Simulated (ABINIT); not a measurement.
The system is NbRu.

```xyz
2
Lattice="3.1840 0.0000 0.0000 0.0000 3.1840 0.0000 0.0000 0.0000 3.1840" Properties=species:S:1:pos:R:3 pbc="T T T"
Ru    1.5920    1.5920    1.5920
Nb    0.0000    0.0000    0.0000
```

Base run:

```yaml
Program: ABINIT 10.8.3 (patched build)
Functional: PBEsol
Potentials_or_basis: JTH PAW PBE v2.0
Cutoff: 517 eV
k_mesh: 8 × 8 × 8
Occupations: fermi-dirac, width 0.05 eV
Spin: no spin polarisation
```

Its results: band gap on the k mesh none (metal or under the smearing width); pressure -9.6 GPa.

Q: The run is repeated on the same cell with these changes: functional from PBEsol to AM05. What comes out?

A: Band gap on the k mesh none (metal or under the smearing width); pressure -10.6 GPa.

Caveats: the PAW data sets were made with another functional, which shifts forces and pressure a little.

Wall time of the runs with 2 atoms in the input: AM05 band structure, 43 s; PBEsol band structure, 44 s. They ran on one thread of Arm Neoverse V1. Launch command: `abinit run.abi > log 2>&1`. This isn't a like-for-like benchmark. The hosts were shared, so the times are rough.
